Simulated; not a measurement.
# Ca2Bi (I4/mmm)

Level of theory: DFT PBEsol, scalar-relativistic, plane waves, PAW.

Settings: cutoff 420 eV, Γ-centred mesh 10×10×10 on the computed 6-atom cell, Gaussian smearing of 0.10 eV; no spin polarisation.

The structure is relaxed at this level of theory with its symmetry kept. Whether it is the stable form of this composition wasn't checked.

```yaml
crystal:
  lattice:
    - [-2.39149, 2.39149, 8.41058]
    - [2.39149, -2.39149, 8.41058]
    - [2.39149, 2.39149, -8.41058]
  atoms:
    - { symbol: Ca, position: [0.50000, 0.00000, 0.50000] }
    - { symbol: Ca, position: [0.00000, 0.50000, 0.50000] }
    - { symbol: Ca, position: [0.32582, 0.32582, 0.00000] }
    - { symbol: Ca, position: [0.67418, 0.67418, 0.00000] }
    - { symbol: Bi, position: [0.13637, 0.13637, 0.00000] }
    - { symbol: Bi, position: [0.86363, 0.86363, 0.00000] }
```

**Question.** Formation energy from the elements' standard states (uncorrected)?

**Answer.** -0.809 eV/atom.

**Question.** Density of states at the Fermi level?

**Answer.** 0.57 states/eV per cell.

**Question.** Bulk modulus?

**Answer.** 33 GPa.

**Question.** Its pressure derivative?

**Answer.** 3.8.

Spin-orbit coupling is left out, which matters for the bands of heavy elements.

Run times: 8 of the runs behind this needed 0.71 s to 4.6 min of wall time each (median 3.4 min), on 1 to 4 threads of Arm Neoverse V1 or Intel Xeon 6975P-C (Granite Rapids), where recorded. Of these: PBEsol cell relaxation, 2.1 min on one thread; PBEsol single point, 4.6 min on one thread. This isn't a like-for-like benchmark. Some hosts were shared with other jobs. The program was a development build.
